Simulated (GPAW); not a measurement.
BeSe:

```
Se Be
1.0
     0.00000    2.53500    2.53500
     2.53500    0.00000    2.53500
     2.53500    2.53500    0.00000
Se Be
1 1
Cartesian
  3.8025 3.8025 3.8025
  0.0000 0.0000 0.0000
```

Base run:

* Program: GPAW 26.7.0
* Functional: PBEsol
* Potentials or basis: PAW data sets generated in the run's folder for this functional
* Cutoff: 800 eV
* Basis: pw
* k mesh: 9 × 9 × 9
* Occupations: fermi-dirac, width 0.05 eV
* Spin: no spin polarisation

Its results: band gap on the k mesh 2.47 eV, indirect (least direct gap 4.56 eV); pressure 3.0 GPa.

Q: The run is repeated on the same cell with these changes: functional from PBEsol to PBE; potentials or basis from PAW data sets generated in the run's folder for this functional to GPAW PAW data sets (gpaw-data 1.2.1). What comes out?

A: Band gap on the k mesh 2.61 eV, indirect (least direct gap 4.70 eV); pressure 5.9 GPa.

Caveats: an odd mesh through Γ misses points on the zone boundary, where band edges often lie (some runs); the mesh misses the band edges, which the band path finds closer together (some runs).

Wall times with 2 atoms in the input: PBEsol single point, 16 s on one thread of Arm Neoverse V1; PBE band structure, 22 s on one thread of Arm Neoverse V2. The times give a sense of scale, and aren't a controlled comparison. The hosts were shared with other jobs.
